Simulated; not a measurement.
**Mn3Al: a faulty run and its cure**

The input below was meant for crystalline Mn3Al, with r2SCAN, plane waves and PAW.

```yaml
crystal:
  lattice:
    - [0.0, 2.858028, 2.858028]
    - [2.858028, 0.0, 2.858028]
    - [2.858028, 2.858028, 0.0]
  atoms:
    - { symbol: Mn, position: [0.75, 0.75, 0.75], spin: 3.23 }
    - { symbol: Mn, position: [0.25, 0.25, 0.25], spin: 3.23 }
    - { symbol: Mn, position: [0.0, 0.0, 0.0], spin: 0.24 }
    - { symbol: Al, position: [0.5, 0.5, 0.5] }
basis:
  ecutwfc: 500
kpoints:
  mp_grid: { grid: [12, 12, 12] }
hamiltonian:
  xc: r2scan
scf:
  occupations: { method: gaussian, width: 0.1 }
  max_iter: 2
  convergence: { accept_max_iter: true }
  initial_density: { chi_scale: 0, normalization: atom }
output:
  forces: true
  stress: true
  eigenvalues: true
  populations: true
magnetization:
  spin_polarized: true
```

Command:

```bash
dft run input.yaml --threads 1 --pin off --max-ram 2560MiB --backend cpu --events-out ev --progress --plain --runs-dir out
```

Output, shortened (HF is the Harris–Foulkes energy, dr2 the density residual in eV):

```text
Crystal: 4 atoms, lattice volume = 46.691 Å³
Basis set: ecut = 500 eV, 1243 PW (Γ), exchange–correlation on 120×120×120 points (64 copies of the dense FFT grid, shifted against one another)
Bands: 33, of which v1, the nominal top of the filled ones, is band 24 counted from 1 (23 counted from 0)
Symmetry: 48 space group operations
Space group: Fm-3m (ITA 225), of the structure as read, at distance tolerance 3.6e-5 Å
k-points: 72 of 1728
PAW frozen core: Mn, regenerated for the run's functional (the file was generated under x = pbe(κ = 0.804, μ = 0.2195), c = pbe(β = 0.0667))
PAW frozen core: Al, regenerated for the run's functional (the file was generated under x = pbe(κ = 0.804, μ = 0.2195), c = pbe(β = 0.0667))
Initial density: superposition of atomic densities
Starting moments: Σ|m| = 6.7 μB on 3 of 4 sites
SCF iter   1: HF=-12251.900583 eV  Δρ=6.92e-2 (↑6.92e-2 ↓6.20e-2) dr2=5.71e0  dr2_τ=2.26e-2  dr2_m=1.28e-1  M=5.839 μB ∫|m|=6.288 μB
spin=Collinear: Kerker preconditioning applied to the charge; magnetization (m = ρ↑ − ρ↓) channel mixes plain (no charge-response kernel on spin).
SCF iter   2: F=-12247.914155 eV  HF=-12252.247731 eV  Δρ=6.14e-2 (↑6.14e-2 ↓4.32e-2) dr2=5.06e0  dr2_τ=1.59e-2  dr2_m=2.53e-1  M=6.188 μB ∫|m|=6.905 μB
stopped at the declared iteration budget: scf.max_iter = 2 spent with dr2 = 5.1e0 eV against the standard gate 1.0e-7 eV (scf.convergence.accept_max_iter; the run is reported unconverged — every observable carries the unconverged density's error)
SCF 1 stopped at its iteration budget after 2 iterations (unconverged): F = -12247.914155 eV  dr2 = 5.06e0
SCF stopped at the declared iteration budget after 2 iterations (unconverged)
the last check of whether an eigenvalue changes by more than its tolerance under the output density was not made (not_closed_by_the_thresholds)
Magnetization: 6.1885 μB (27.0942 up, 20.9058 down)
Absolute magnetization: 7.0096 μB (∫|ρ↑−ρ↓|, with the PAW one-centre terms)
Per-site moments (μB) at R_I (Å): [(2.9573, 1.0209), (2.9573, 1.0209), (0.2774, 1.0209), (-0.0613, 1.0209)]
Free energy (F): -12247.914155 eV
E sigma→0 (E₀):  -12247.902588 eV
Entropy (-TS):   -0.023135 eV (-5.784 meV/atom)
Fermi energy:    16.432087 eV
--- Forces (eV/Å), atoms counted from 1 ---
  atom   1  Mn    -0.00000000    -0.00000000     0.00000000
  atom   2  Mn     0.00000000     0.00000000    -0.00000000
  atom   3  Mn     0.00000000     0.00000000     0.00000000
  atom   4  Al     0.00000000    -0.00000000     0.00000000
--- Stress (GPa, compression-positive) ---
       22.928379      -0.000000      -0.000000
        0.000000      22.928379       0.000000
       -0.000000      -0.000000      22.928379
  P = ⅓ Tr σ = 22.9284 GPa (229.284 kbar)
```

Problem. Why did this happen?

Solution. The fault is an unconverged density accepted at the iteration limit. The numbers come from a density that isn't self-consistent. The cure is a higher limit and no acceptance.

Fix (which also takes the starting density and starting moments of the reference run):

```diff
 crystal:
   atoms:
-    - { symbol: Mn, position: [0.0, 0.0, 0.0], spin: 0.24 }
+    - { symbol: Mn, position: [0.0, 0.0, 0.0], spin: 0.23 }
 scf:
-  max_iter: 2
-  convergence: { accept_max_iter: true }
-  initial_density: { chi_scale: 0, normalization: atom }
```

Result of the mended run: a pressure of 18.01 GPa, no gap, site moments (μB) Mn +2.93 (×2), Mn +0.22, Al -0.08.

Time of the mended run: 91 s on 1 thread of Intel(R) Xeon(R) 6975P-C (Granite Rapids), with other jobs on the host, peak memory 1.1 GiB.